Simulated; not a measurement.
A plane-wave DFT run (scalar-relativistic PAW potentials unless the input names others): input and command.

```yaml
crystal:
  lattice:
    - [2.6227122421, 1.514223619, 4.6766741731]
    - [-2.6227122421, 1.514223619, 4.6766741731]
    - [0.0, -3.028447238, 4.6766741731]
  atoms:
    - { symbol: Li, position: [0.2830346839, 0.2830346839, 0.2830346839] }
    - { symbol: Li, position: [0.7830346839, 0.7830346839, 0.7830346839] }
    - { symbol: Ta, position: [0.000532322, 0.000532322, 0.000532322] }
    - { symbol: Ta, position: [0.500532322, 0.500532322, 0.500532322] }
    - { symbol: O, position: [0.1221830312, 0.3585979832, 0.7267519796] }
    - { symbol: O, position: [0.7267519796, 0.1221830312, 0.3585979832] }
    - { symbol: O, position: [0.3585979832, 0.7267519796, 0.1221830312] }
    - { symbol: O, position: [0.2267519796, 0.8585979832, 0.6221830312] }
    - { symbol: O, position: [0.8585979832, 0.6221830312, 0.2267519796] }
    - { symbol: O, position: [0.6221830312, 0.2267519796, 0.8585979832] }
basis:
  ecutwfc: "520 ev"
kpoints:
  mp_grid: { grid: [6, 6, 6] }
hamiltonian:
  xc: r2scan
scf:
  occupations: { method: gaussian, width: 0.02 }
  max_iter: 60
output:
  forces: true
  eigenvalues: true
  stress: true
relax:
  adjacent_minimum: "off"
  f_tol: 0.01
  max_steps: 30
  cell: { stress_tol: 0.1, fix: [volume] }
```

```bash
dft run input.yaml --threads 2 --pin off --max-ram 5120MiB --backend cpu --events-out ev --progress --plain --runs-dir out
```

Problem. Will this input run?

Solution. The program refuses it, because of a cutoff in the wrong unit (basis.ecutwfc: 500 → "520 ev"). With the sound run's settings it is accepted.

Abridged log:
```
Error: YAML parse error: error: line 18 column 12: unknown unit factor `ev` — a unit is read by its exact case: `eV` is a unit here, `ev` is not
  --> <input>:18:12
   |
16 |     - { symbol: O, position: [0.6221830312, 0.2267519796, 0.8585979832] }
17 | basis:
18 |   ecutwfc: "520 ev"
   |            ^ unknown unit factor `ev` — a unit is read by its exact case: `eV` is a unit here, `ev` is not
19 | kpoints:
20 |   mp_grid: { grid: [6, 6, 6] }
   |
```